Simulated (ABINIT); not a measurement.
Runs of ABINIT 10.8.3 (patched build) on InRh. Symmetry: Pm-3m, No. 221, cubic system. Conventional cell: a = 3.196 Å, b = 3.196 Å, c = 3.196 Å, α = 90.00°, β = 90.00°, γ = 90.00°. Around In (site symmetry m-3m) lie 8 Rh at 2.77 Å. Rh (site symmetry m-3m) has 8 In at 2.77 Å as nearest neighbours. 

| level | potentials or basis | cutoff (eV) | fine-grid cutoff | V0 of scaled cells (Å³/atom) | B0 (GPa) |
| --- | --- | --- | --- | --- | --- |
| PBE | JTH PAW PBE v2.0 sp | 599 | 1197.3 eV | 17.09 | 155 |
| r2SCAN | JTH PAW PBE v2.0 | 707 | 1306.15 eV | (a) | 171 |
| PBEsol | JTH PAW PBE v2.0 | 599 | 1197.3 eV | (b) | 174 |
| LDA | JTH PAW LDA v2.0 | 599 | 1197.3 eV | 15.79 | 185 |

Alike in all rows: task equation of state; no spin polarisation; cell as given; k mesh 8 × 8 × 8; smearing fermi-dirac 0.05 eV.

Problem. Estimate the missing entries.

Solution. (a) 16.47; (b) 16.23.

Caveats: pressures at fixed basis lie under the slope of the energies; the PAW data sets were made with another functional, which shifts forces and pressure a little (some runs); this set keeps more shells in the core, which shifts pressures and gaps (some runs).

Wall times with 2 atoms in the input: LDA equation of state, 2 min; PBE equation of state, 2.2 min; PBEsol equation of state, 2.7 min; r2SCAN equation of state, 8.4 min. They ran on one thread of Arm Neoverse V2 or Intel Xeon Platinum 8259CL (Skylake/Cascade Lake). This isn't a like-for-like benchmark. The hosts were shared with other jobs, which can slow a run.
